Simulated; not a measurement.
# Molecular dynamics of CaCO3

Input file:

```yaml
crystal:
  lattice:
    - [-2.575673, -1.487066, 11.746247]
    - [2.575673, -1.487066, 11.746247]
    - [0.0, 2.974131, 11.746247]
  atoms:
    - { symbol: Ca, position: [0.0, 0.0, 0.0] }
    - { symbol: Ca, position: [0.25, 0.25, 0.25] }
    - { symbol: C, position: [0.125, 0.125, 0.125] }
    - { symbol: C, position: [0.375, 0.375, 0.375] }
    - { symbol: O, position: [0.36856, 0.88144, 0.625] }
    - { symbol: O, position: [0.625, 0.36856, 0.88144] }
    - { symbol: O, position: [0.88144, 0.625, 0.36856] }
    - { symbol: O, position: [0.13144, 0.61856, 0.875] }
    - { symbol: O, position: [0.875, 0.13144, 0.61856] }
    - { symbol: O, position: [0.61856, 0.875, 0.13144] }
    - { symbol: Ca, position: [0.5, 0.5, 0.5] }
    - { symbol: Ca, position: [0.75, 0.75, 0.75] }
    - { symbol: C, position: [0.625, 0.625, 0.625] }
    - { symbol: C, position: [0.875, 0.875, 0.875] }
    - { symbol: O, position: [0.86856, 0.38144, 0.125] }
    - { symbol: O, position: [0.125, 0.86856, 0.38144] }
    - { symbol: O, position: [0.38144, 0.125, 0.86856] }
    - { symbol: O, position: [0.63144, 0.11856, 0.375] }
    - { symbol: O, position: [0.375, 0.63144, 0.11856] }
    - { symbol: O, position: [0.11856, 0.375, 0.63144] }
basis:
  ecutwfc: 420.0
kpoints:
  mp_grid: { grid: [2, 2, 2] }
hamiltonian:
  xc: pbe
scf:
  occupations: { method: fermi_dirac, width: 0.36 }
  lower_state_search: "off"
md:
  timestep: 0.75
  n_steps: 70
  ensemble: nvt_langevin
  temperature: 4200.0
  initial_velocities: maxwell_boltzmann
  seed: 30909
  friction: 0.02
```

Command:

```bash
$ dft run input.yaml --threads 1 --pin off --max-ram 3072MiB --backend cpu --events-out ev --progress --plain --runs-dir out
```

It starts from an unrelaxed structure (largest force component 1.22 eV/Å).

Output, in part (step lines):

```
md step     0: t =     0.00 fs  T =  3990.0 K  F+E_penalty+E_count = -15095.93765114 eV  E_kin = 10.314948 eV  (8 SCF iters)
md step     1: t =     0.75 fs  T =  3874.4 K  F+E_penalty+E_count = -15095.85302010 eV  E_kin = 10.016156 eV  (9 SCF iters)
md step     2: t =     1.50 fs  T =  4187.0 K  F+E_penalty+E_count = -15095.64270334 eV  E_kin = 10.824235 eV  (9 SCF iters)
md step     3: t =     2.25 fs  T =  3620.3 K  F+E_penalty+E_count = -15095.32387179 eV  E_kin = 9.359182 eV  (9 SCF iters)
md step     4: t =     3.00 fs  T =  3340.4 K  F+E_penalty+E_count = -15094.94364965 eV  E_kin = 8.635699 eV  (9 SCF iters)
md step     5: t =     3.75 fs  T =  3208.2 K  F+E_penalty+E_count = -15094.51205915 eV  E_kin = 8.293757 eV  (7 SCF iters)
md step     6: t =     4.50 fs  T =  3066.3 K  F+E_penalty+E_count = -15094.04520454 eV  E_kin = 7.926958 eV  (7 SCF iters)
md step     7: t =     5.25 fs  T =  3193.7 K  F+E_penalty+E_count = -15093.56828748 eV  E_kin = 8.256475 eV  (7 SCF iters)
md step     8: t =     6.00 fs  T =  3120.4 K  F+E_penalty+E_count = -15093.11538347 eV  E_kin = 8.066879 eV  (7 SCF iters)
md step     9: t =     6.75 fs  T =  2748.6 K  F+E_penalty+E_count = -15092.74048240 eV  E_kin = 7.105806 eV  (7 SCF iters)
md step    10: t =     7.50 fs  T =  2756.4 K  F+E_penalty+E_count = -15092.43037962 eV  E_kin = 7.125972 eV  (9 SCF iters)
md step    11: t =     8.25 fs  T =  2624.4 K  F+E_penalty+E_count = -15092.16121616 eV  E_kin = 6.784591 eV  (7 SCF iters)
md step    12: t =     9.00 fs  T =  2450.2 K  F+E_penalty+E_count = -15091.94275482 eV  E_kin = 6.334198 eV  (7 SCF iters)
md step    13: t =     9.75 fs  T =  2450.9 K  F+E_penalty+E_count = -15091.80537308 eV  E_kin = 6.336107 eV  (7 SCF iters)
md step    14: t =    10.50 fs  T =  2456.5 K  F+E_penalty+E_count = -15091.75408434 eV  E_kin = 6.350483 eV  (8 SCF iters)
md step    15: t =    11.25 fs  T =  2672.4 K  F+E_penalty+E_count = -15091.78429759 eV  E_kin = 6.908677 eV  (7 SCF iters)
md step    16: t =    12.00 fs  T =  2979.0 K  F+E_penalty+E_count = -15091.86546250 eV  E_kin = 7.701345 eV  (7 SCF iters)
md step    17: t =    12.75 fs  T =  3170.7 K  F+E_penalty+E_count = -15091.93912082 eV  E_kin = 8.196963 eV  (7 SCF iters)
md step    18: t =    13.50 fs  T =  3176.6 K  F+E_penalty+E_count = -15091.94326849 eV  E_kin = 8.212225 eV  (7 SCF iters)
md step    19: t =    14.25 fs  T =  2982.5 K  F+E_penalty+E_count = -15091.84218396 eV  E_kin = 7.710479 eV  (7 SCF iters)
md step    20: t =    15.00 fs  T =  3078.7 K  F+E_penalty+E_count = -15091.63418782 eV  E_kin = 7.959152 eV  (9 SCF iters)
md step    21: t =    15.75 fs  T =  2697.7 K  F+E_penalty+E_count = -15091.35343041 eV  E_kin = 6.974081 eV  (7 SCF iters)
md step    22: t =    16.50 fs  T =  2811.1 K  F+E_penalty+E_count = -15091.03637020 eV  E_kin = 7.267379 eV  (7 SCF iters)
md step    23: t =    17.25 fs  T =  2692.6 K  F+E_penalty+E_count = -15090.69526807 eV  E_kin = 6.960965 eV  (7 SCF iters)
md step    24: t =    18.00 fs  T =  2544.5 K  F+E_penalty+E_count = -15090.40999126 eV  E_kin = 6.578011 eV  (7 SCF iters)
md step    25: t =    18.75 fs  T =  2822.4 K  F+E_penalty+E_count = -15090.22493113 eV  E_kin = 7.296350 eV  (7 SCF iters)
md step    26: t =    19.50 fs  T =  2635.1 K  F+E_penalty+E_count = -15090.14552992 eV  E_kin = 6.812151 eV  (7 SCF iters)
md step    27: t =    20.25 fs  T =  2747.8 K  F+E_penalty+E_count = -15090.18334817 eV  E_kin = 7.103488 eV  (7 SCF iters)
md step    28: t =    21.00 fs  T =  2807.9 K  F+E_penalty+E_count = -15090.29360717 eV  E_kin = 7.259088 eV  (7 SCF iters)
md step    29: t =    21.75 fs  T =  2803.7 K  F+E_penalty+E_count = -15090.43590811 eV  E_kin = 7.248214 eV  (7 SCF iters)
md step    30: t =    22.50 fs  T =  2815.3 K  F+E_penalty+E_count = -15090.57137025 eV  E_kin = 7.278158 eV  (9 SCF iters)
md step    31: t =    23.25 fs  T =  2670.2 K  F+E_penalty+E_count = -15090.64520692 eV  E_kin = 6.903128 eV  (7 SCF iters)
md step    32: t =    24.00 fs  T =  2701.7 K  F+E_penalty+E_count = -15090.63375658 eV  E_kin = 6.984463 eV  (7 SCF iters)
md step    33: t =    24.75 fs  T =  2722.4 K  F+E_penalty+E_count = -15090.54540563 eV  E_kin = 7.038065 eV  (7 SCF iters)
md step    34: t =    25.50 fs  T =  2805.3 K  F+E_penalty+E_count = -15090.35290306 eV  E_kin = 7.252159 eV  (7 SCF iters)
md step    35: t =    26.25 fs  T =  2734.3 K  F+E_penalty+E_count = -15090.05182487 eV  E_kin = 7.068691 eV  (7 SCF iters)
md step    36: t =    27.00 fs  T =  2492.0 K  F+E_penalty+E_count = -15089.72736696 eV  E_kin = 6.442228 eV  (8 SCF iters)
md step    37: t =    27.75 fs  T =  2516.2 K  F+E_penalty+E_count = -15089.46029588 eV  E_kin = 6.504758 eV  (7 SCF iters)
md step    38: t =    28.50 fs  T =  2439.1 K  F+E_penalty+E_count = -15089.27060297 eV  E_kin = 6.305670 eV  (7 SCF iters)
md step    39: t =    29.25 fs  T =  2474.9 K  F+E_penalty+E_count = -15089.15946022 eV  E_kin = 6.398200 eV  (8 SCF iters)
md step    40: t =    30.00 fs  T =  2476.0 K  F+E_penalty+E_count = -15089.11104957 eV  E_kin = 6.400934 eV  (9 SCF iters)
md step    41: t =    30.75 fs  T =  2961.3 K  F+E_penalty+E_count = -15089.10286713 eV  E_kin = 7.655451 eV  (7 SCF iters)
md step    42: t =    31.50 fs  T =  2670.3 K  F+E_penalty+E_count = -15089.16881073 eV  E_kin = 6.903335 eV  (7 SCF iters)
md step    43: t =    32.25 fs  T =  2868.3 K  F+E_penalty+E_count = -15089.29924236 eV  E_kin = 7.415106 eV  (7 SCF iters)
md step    44: t =    33.00 fs  T =  3068.0 K  F+E_penalty+E_count = -15089.44529126 eV  E_kin = 7.931498 eV  (7 SCF iters)
md step    45: t =    33.75 fs  T =  2923.3 K  F+E_penalty+E_count = -15089.64596117 eV  E_kin = 7.557373 eV  (7 SCF iters)
md step    46: t =    34.50 fs  T =  3416.3 K  F+E_penalty+E_count = -15089.93551383 eV  E_kin = 8.831925 eV  (7 SCF iters)
md step    47: t =    35.25 fs  T =  3825.0 K  F+E_penalty+E_count = -15090.23355052 eV  E_kin = 9.888449 eV  (7 SCF iters)
md step    48: t =    36.00 fs  T =  3793.7 K  F+E_penalty+E_count = -15090.44238903 eV  E_kin = 9.807445 eV  (7 SCF iters)
md step    49: t =    36.75 fs  T =  3918.1 K  F+E_penalty+E_count = -15090.54124499 eV  E_kin = 10.129157 eV  (7 SCF iters)
md step    50: t =    37.50 fs  T =  4093.9 K  F+E_penalty+E_count = -15090.51909689 eV  E_kin = 10.583621 eV  (9 SCF iters)
md step    51: t =    38.25 fs  T =  3747.3 K  F+E_penalty+E_count = -15090.37717225 eV  E_kin = 9.687632 eV  (7 SCF iters)
md step    52: t =    39.00 fs  T =  3557.5 K  F+E_penalty+E_count = -15090.12803329 eV  E_kin = 9.196918 eV  (7 SCF iters)
md step    53: t =    39.75 fs  T =  3446.9 K  F+E_penalty+E_count = -15089.80567556 eV  E_kin = 8.911017 eV  (7 SCF iters)
md step    54: t =    40.50 fs  T =  3601.6 K  F+E_penalty+E_count = -15089.44626123 eV  E_kin = 9.310825 eV  (7 SCF iters)
md step    55: t =    41.25 fs  T =  3450.7 K  F+E_penalty+E_count = -15089.07487118 eV  E_kin = 8.920788 eV  (7 SCF iters)
md step    56: t =    42.00 fs  T =  3222.2 K  F+E_penalty+E_count = -15088.69937008 eV  E_kin = 8.329977 eV  (7 SCF iters)
md step    57: t =    42.75 fs  T =  3024.3 K  F+E_penalty+E_count = -15088.33415138 eV  E_kin = 7.818499 eV  (7 SCF iters)
md step    58: t =    43.50 fs  T =  3041.6 K  F+E_penalty+E_count = -15088.05467129 eV  E_kin = 7.863094 eV  (7 SCF iters)
md step    59: t =    44.25 fs  T =  3092.8 K  F+E_penalty+E_count = -15087.96876894 eV  E_kin = 7.995626 eV  (7 SCF iters)
md step    60: t =    45.00 fs  T =  2956.1 K  F+E_penalty+E_count = -15088.10089595 eV  E_kin = 7.642079 eV  (9 SCF iters)
md step    61: t =    45.75 fs  T =  3285.7 K  F+E_penalty+E_count = -15088.30788932 eV  E_kin = 8.494147 eV  (7 SCF iters)
md step    62: t =    46.50 fs  T =  3346.0 K  F+E_penalty+E_count = -15088.53985750 eV  E_kin = 8.649977 eV  (7 SCF iters)
md step    63: t =    47.25 fs  T =  3492.6 K  F+E_penalty+E_count = -15088.77660185 eV  E_kin = 9.029152 eV  (6 SCF iters)
md step    64: t =    48.00 fs  T =  3556.0 K  F+E_penalty+E_count = -15088.94933684 eV  E_kin = 9.192877 eV  (6 SCF iters)
md step    65: t =    48.75 fs  T =  3811.6 K  F+E_penalty+E_count = -15089.03647828 eV  E_kin = 9.853744 eV  (6 SCF iters)
md step    66: t =    49.50 fs  T =  3782.3 K  F+E_penalty+E_count = -15089.02506918 eV  E_kin = 9.778015 eV  (6 SCF iters)
md step    67: t =    50.25 fs  T =  3854.0 K  F+E_penalty+E_count = -15088.93684572 eV  E_kin = 9.963487 eV  (6 SCF iters)
md step    68: t =    51.00 fs  T =  3658.2 K  F+E_penalty+E_count = -15088.81938094 eV  E_kin = 9.457086 eV  (7 SCF iters)
md step    69: t =    51.75 fs  T =  3609.9 K  F+E_penalty+E_count = -15088.69860700 eV  E_kin = 9.332242 eV  (6 SCF iters)
md step    70: t =    52.50 fs  T =  3790.3 K  F+E_penalty+E_count = -15088.58586045 eV  E_kin = 9.798721 eV  (9 SCF iters)
```

The run went to its last step. The mean temperature of the second half is 22 % below the set value. A run of 0.052 ps of so small a system gives no equilibrium averages. Limits of this set-up: coarse k mesh.

Mean squared displacements from the first frame to the last, about the centre of mass: Ca 0.42 Å², C 0.14 Å², O 0.26 Å².

Last frame:

```xyz
20
Lattice="-2.5757 -1.4871 11.7462 2.5757 -1.4871 11.7462 0.0000 2.9741 11.7462" Properties=species:S:1:pos:R:3
Ca -0.373 -0.083 -0.320
Ca -0.150 -0.088 9.236
C 0.309 0.037 4.398
C -0.185 -0.050 13.188
O 0.908 -0.149 21.766
O -1.126 1.152 21.433
O -0.899 -1.057 21.973
O 1.485 1.081 19.322
O -1.634 0.249 18.295
O 0.652 -2.148 19.394
Ca 0.466 -0.117 17.488
Ca 1.031 0.213 26.277
C -0.354 0.060 21.586
C 0.152 -0.345 30.749
O -0.898 -1.492 16.694
O 2.318 -0.612 15.578
O -0.218 1.774 16.213
O -1.408 -0.188 12.905
O 0.765 -1.112 13.078
O 0.492 1.119 13.041
```

Run time: 11 min on 1 thread of Arm Neoverse V1, with other jobs on the host, peak memory 0.64 GiB.
